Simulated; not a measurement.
Input of a run:

The input input.yaml:

```yaml
crystal:
  lattice:
    - [0.0, 2.97239522, 2.97239522]
    - [2.97239522, 0.0, 2.97239522]
    - [2.97239522, 2.97239522, 0.0]
  atoms:
    - { symbol: Te, position: [0.5, 0.5, 0.5] }
    - { symbol: Mg, position: [0.0, 0.0, 0.0] }
kpoints:
  mp_grid: { grid: [6, 6, 6] }
scf:
  occupations: { method: fermi_dirac, width: 0.05 }
hamiltonian:
  xc: pbe
  pseudopotentials: { kind: all_electron, datasets: crystal }
output:
  forces: true
  stress: true
  eigenvalues: true
  elf: true
  volumetric_format: npy
```

Potentials or basis: all-electron PAW datasets made for the crystal.

Launch:

```sh
$ dft run input.yaml --threads 1 --pin off --max-ram 3072MiB --backend cpu --events-out ev --progress --plain --runs-dir out
```

What does it give for the pressure?

0.8 GPa.

Estimate the band gap on the k mesh.

0.45 eV, indirect (least direct gap 2.19 eV).

Caveat: spin-orbit coupling is left out, which moves the levels of the heavy elements. Expect the measured gap to be larger: semilocal functionals such as PBE lack the derivative discontinuity.

Run time: the PBE single point behind this (2 atoms in its input) took 4.2 s of wall time on one thread of Arm Neoverse V1, with a peak memory of 0.38 GiB. The host was shared, and the program was a development build.
